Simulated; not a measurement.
# Point defect: Fe on a Cs site in CsCl

Theory: DFT PBE, scalar-relativistic, plane waves, PAW. (420 eV cutoff, 2×2×2 k-mesh, Gaussian smearing of 0.01 eV, collinear spin)

Host crystal, relaxed:

```cif
data_structure
_symmetry_space_group_name_H-M 'P 1'
_symmetry_Int_Tables_number 1
_cell_length_a 4.2029
_cell_length_b 4.2029
_cell_length_c 4.2029
_cell_angle_alpha 90.000
_cell_angle_beta 90.000
_cell_angle_gamma 90.000
_cell_volume 74.24
loop_
_atom_site_label
_atom_site_type_symbol
_atom_site_fract_x
_atom_site_fract_y
_atom_site_fract_z
_atom_site_occupancy
Cs1 Cs 0.00000 0.00000 0.00000 1
Cl1 Cl 0.50000 0.50000 0.50000 1
```

Supercell of 32 atoms, rows in host cell vectors: 2 2 0; 2 0 -2; 0 2 -2. Atoms relax at the host's cell, keeping the symmetry that the supercell leaves at the site. The cell is small, so energies carry finite-size errors of tenths of an eV. The host's Kohn–Sham gap is 5.02 eV. Atoms are taken from and returned to the elements' standard states. Charged cells are corrected for image charges with the computed static dielectric tensor (mean 10.2) and aligned with the host's potential at far atoms (alignment terms reach 0.36 eV; the program doubts the alignment in some charges, where it is up to 0.36 eV). No band-filling term is added, and the Fermi level counts from the host's valence band top.

Spin-orbit coupling is left out, which matters for the bands and energies of heavy elements.

Defect: Fe on a Cs site set at (0.000, 0.000, 0.000) of the host cell. In charge +1 some atom moved by up to 0.6 Å, so the relaxed defect can differ in kind from the start. Before relaxation its nearest neighbours are 8 Cl at 3.64 Å.

```json
{"charge": "+1", "E_f at the valence band top (eV)": "4.30", "over the neutral state (eV)": "-2.28", "moment (μB)": "4.00", "largest move (Å)": "0.60", "atoms near the site": "8 Cl at 3.04 Å"}
{"charge": "0", "E_f at the valence band top (eV)": "6.58", "over the neutral state (eV)": "0.00", "moment (μB)": "3.27", "largest move (Å)": "0.25", "atoms near the site": "8 Cl at 3.39 Å"}
{"charge": "-1", "E_f at the valence band top (eV)": "9.36", "over the neutral state (eV)": "2.78", "moment (μB)": "4.00", "largest move (Å)": "0.23", "atoms near the site": "8 Cl at 3.75 Å"}
```

Among the charges computed the stable one is +1 at the valence band top, changing to 0 at 2.28 eV, changing to -1 at 2.78 eV. In charge +1, 0, -1 the cell has partly filled bands: a level of the defect may be part filled, the carrier may sit in the host's bands, or levels may cross between the k points, so transitions that involve it are doubtful. Fractional moments come from partly filled bands of the small cell.

Time and hardware: 7 of the runs behind this took 4.6 s to 3.5 min of wall time each (median 18 s), on 1 to 4 threads of Arm Neoverse V2 or Intel Xeon at 2.8 GHz (Skylake/Cascade Lake), where recorded. Among them: PBE single point, 7.7 s on 4 threads; PBE relaxation (3 runs), 3 to 3.5 min each on 4 threads. Launch command of the longest: `dft run input.yaml --threads 4 --pin off --max-ram 6144MiB --backend cpu --events-out ev --progress --plain --runs-dir out`. This isn't a like-for-like benchmark. Some machines were shared with other jobs. The program was a development build.
